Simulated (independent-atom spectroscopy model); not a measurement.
## CsPd₂F₅: photoelectron survey

Material: CsPd₂F₅, density 5.373 g/cm³ (from a cell in the Crystallography Open Database). Simulated survey. Each area is atoms × Dirac-Hartree-Slater cross section × dipole angular factor (unpolarised light) × TPP-2M mean free path, with flat transmission and tabulated elemental binding energies, so there are no chemical shifts. The TPP-2M gap parameter is set to 0, which shortens the paths if the solid is an insulator. At this photon energy non-dipole terms are ignored and TPP-2M is extrapolated. Listed are full shells bound by more than 14 eV, with kinetic energy above 150 eV and area above 1 % of the strongest (a doublet is listed only if both partners pass the cuts on binding and kinetic energy, and then whole if its stronger partner passes 1 %); Auger lines and the 2s levels of N, O and F are left out, and shallow levels are bands in real solids.

Conditions: photon energy 5414.7 eV, 90° between source and analyser.

```csv
binding energy (eV),assignment,relative intensity
50.9,Pd 4p3/2,4.5
55.7,Pd 4p1/2,2.5
77.5,Cs 4d5/2,2.2
79.8,Cs 4d3/2,1.6
87.1,Pd 4s,3.9
161.3,Cs 4p3/2,5.7
172.4,Cs 4p1/2,3.2
232.3,Cs 4s,3.7
335.2,Pd 3d5/2,7.5
340.5,Pd 3d3/2,5.4
532.3,Pd 3p3/2,26.5
559.9,Pd 3p1/2,14.5
671.6,Pd 3s,18.6
685.4,F 1s,18.8
726.6,Cs 3d5/2,11.8
740.5,Cs 3d3/2,8.5
1003.0,Cs 3p3/2,24.9
1071.0,Cs 3p1/2,13.5
1211.0,Cs 3s,13.4
3173.0,Pd 2p3/2,100.0
3330.0,Pd 2p1/2,52.1
3604.0,Pd 2s,41.7
```
